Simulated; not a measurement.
# Barrier of one jump, In in AlInSb₂

Level of theory: DFT PBEsol, scalar-relativistic, plane waves, PAW. Settings: 420 eV cutoff, 3×3×3 k-mesh, Gaussian smearing of 0.02 eV, no spin polarisation.

Host crystal, relaxed:

```
Al In Sb
1.0
     4.47755    0.00000    0.00000
     0.00000    4.47755    0.00000
     0.00000    0.00000    6.33070
Al In Sb
1 1 2
Cartesian
  0.0000 0.0000 0.0000
  2.2388 2.2388 3.1654
  0.0000 2.2388 1.4782
  2.2388 0.0000 4.8525
```

In a supercell of 16 host sites, interstitial In hops to an equivalent place, moving 4.14 Å between the relaxed ends. Climbing-image nudged elastic band at fixed cell with images 0 (start) to 6 (end), the path measured over all atoms, converged to 0.05 eV/Å; the order of the saddle wasn't checked, and the small cell leaves errors of about a tenth of an eV.

Supercell rows in host cell vectors: 1 -1 -1; 1 1 1; -1 -1 1. In was set at (0.000, 0.500, 0.750) of the host cell.

At the relaxed start In has 2 Al at 2.76 Å, 2 In at 2.91 Å, 1 Sb at 3.08 Å.

A cell with an odd number of electrons and no spin polarisation is a metal by construction and may be lower with spin. Spin-orbit coupling is left out, which matters for the bands and energies of heavy elements.

(1) How high is the barrier, and where does the atom pass?

## Answers

(1) 0.72 eV at image 2, where In has 1 Al at 2.77 Å, 1 In at 2.86 Å, 1 In at 2.87 Å, 1 Sb at 2.96 Å, 2 Sb at 3.03 Å, 1 Sb at 3.14 Å.

Cost: 1 run of about 69 core-minutes, on Oxide Virtual Turin-like Processor (Zen 5) (shared hosts).